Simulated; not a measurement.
Could NbRu exist in this structure?

Plane-wave DFT with scalar-relativistic PAW potentials. The crystal relaxes under PBE to P4/mmm with a = 3.059 Å, c = 3.417 Å, 15.99 Å³/atom. No spin polarisation.

```
Nb Ru
1.0
     3.05912    0.00000    0.00000
     0.00000    3.05912    0.00000
     0.00000    0.00000    3.41670
Nb Ru
1 1
Direct
  0.00000 0.00000 0.00000
  0.50000 0.50000 0.50000
```

Problem. Test it against the elements, against displacements at the zone centre and against strain.

Solution.
- Energy over the elements: -0.191 eV/atom (PBE, standard states in the same functional, gases uncorrected)
- Optical modes at Γ: all 3 real, 145 to 157 cm⁻¹ (PBEsol, no gap at this level, so no LO-TO term)
- Least eigenvalue of the elastic tensor: 61 GPa (PBEsol, smearing 0.15 eV on a cell relaxed with it; where the run has no gap this value hangs on mesh and smearing)

It passes all three tests. So it is a local minimum against everything tried and bound against the elements. Modes at other wave vectors, other structures and decomposition into other compounds weren't tested here. The modes and the tensor belong to cells relaxed at their own level (15.50 Å³/atom for the tensor), not to the cell shown; modes and shear constants soften as a cell grows, so the larger cell shown may fail a test that the smaller one passes.

Timing: 7 timed runs behind this took 1 s to 3.6 min of wall time each (median 5.1 s), on 1 to 4 threads of AMD EPYC 9R45 (Zen 5) or Arm Neoverse V2 (where recorded). For example: PBE cell relaxation (2 atoms), 5.2 s on one thread; PBEsol phonon run, 90 s on one thread; PBEsol elastic-constant run (2 atoms), 3.6 min on one thread. Each time covers all that its run computed. Some hosts were shared, and the program was a development build.
